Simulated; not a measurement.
Space group Fm-3m (No. 225). a = 6.436 Å, b = 6.436 Å, c = 6.436 Å, α = 90.00°, β = 90.00°, γ = 90.00°
| atom | site | symmetry | x | y | z |
| --- | --- | --- | --- | --- | --- |
| Sn | 8c | -43m | 0.2500 | 0.7500 | 0.7500 |
| Ir | 4a | m-3m | 0.0000 | 0.0000 | 0.0000 |

Equation of state of this Sn2Ir structure (not necessarily the ground state), with shape and atoms relaxed at each volume where symmetry leaves them free. It has no gap at any of these volumes. These are results of an electronic-structure code, DFT PBE, scalar-relativistic, plane waves, PAW, not measurements.

Plane waves to 420 eV, a k mesh through Γ of 12×12×12 on the computed 3-atom cell and Gaussian smearing (0.10 eV); no spin polarisation.

| V (Å³/atom) | E − E(largest V) (meV/atom) | P (GPa) |
| --- | --- | --- |
| 19.549 | 78.69 | 19.65 |
| 20.216 | 11.06 | 13.17 |
| 20.882 | -32.13 | 7.91 |
| 21.549 | -55.64 | 3.58 |
| 22.215 | -62.85 | -0.03 |
| 22.882 | -56.42 | -3.03 |
| 23.548 | -38.58 | -5.54 |
| 24.437 | 0.00 | -8.27 |

Problem. Fit a third-order Birch–Murnaghan equation, E = E0 + (9V0B0/16)·[(x − 1)³B0' + (x − 1)²(6 − 4x)] with x = (V0/V)^(2/3), to E(V).

Solution. V0 = 22.21 Å³/atom, B0 = 110 GPa, B0' = 5.1.

Spin-orbit coupling is left out, which matters for the bands of heavy elements.

It was relaxed from a cell as deposited in COD.

Timing: one of the runs behind this, the PBE cell relaxation (3 atoms in its input), needed 7.9 s on one thread of Intel Xeon 6975P-C (Granite Rapids), with a peak memory of 0.48 GiB. Command: `dft run input.yaml --threads 1 --pin off --max-ram 2560MiB --backend cpu --events-out ev --progress --plain --runs-dir out`. The host was shared, so the time is rough. The program was a development build.
